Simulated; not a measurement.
## TiHgO3: tuning threads

Input of the first run (threads 56); the others differ in this setting and in those tied to it:

File input.yaml:

```yaml
crystal:
  lattice:
    - [2.7232661811, 1.5722784627, 4.6065590771]
    - [-2.7232661811, 1.5722784627, 4.6065590771]
    - [0.0, -3.1445569255, 4.6065590771]
  atoms:
    - { symbol: Hg, position: [0.75, 0.75, 0.75] }
    - { symbol: Hg, position: [0.25, 0.25, 0.25] }
    - { symbol: Ti, position: [0.0, 0.0, 0.0] }
    - { symbol: Ti, position: [0.5, 0.5, 0.5] }
    - { symbol: O, position: [0.75, 0.332032, 0.167968] }
    - { symbol: O, position: [0.332032, 0.167968, 0.75] }
    - { symbol: O, position: [0.167968, 0.75, 0.332032] }
    - { symbol: O, position: [0.667968, 0.832032, 0.25] }
    - { symbol: O, position: [0.25, 0.667968, 0.832032] }
    - { symbol: O, position: [0.832032, 0.25, 0.667968] }
kpoints:
  mp_grid: { grid: [6, 6, 6] }
scf:
  occupations: { method: fermi_dirac, width: 0.05 }
hamiltonian:
  xc: pbe
  pseudopotentials: { kind: all_electron, datasets: crystal }
output:
  forces: true
  stress: true
  eigenvalues: true
```

Potentials or basis: all-electron PAW datasets made for the crystal.

Launch:

```console
$ dft run input.yaml --threads 56 --pin off --max-ram 65536MiB --backend cpu --events-out ev --progress --plain --runs-dir out
```

The cell comes from a database or a generator and needn't be the stable form of this composition.

Hardware: Arm Neoverse N1.

```
threads  energy less the last converged row (meV/atom)  SCF cycles  wall time (s)  peak memory (GiB)
     56                                           0.00          11            7.3                3.9
     32                                           0.00          11            8.5                3.9
     16                                           0.00          11             12                2.9
      8                                           0.00          11             21                2.3
      4                                           0.00          11             38                  2
```

Fastest here: 56 (7.3 s), level within noise with 32; slowest of those that converged: 4 (38 s). These are single runs, one after another on one machine, so differences under about a fifth mean little.

Caveat: spin-orbit coupling is left out, which moves the levels of the heavy elements.
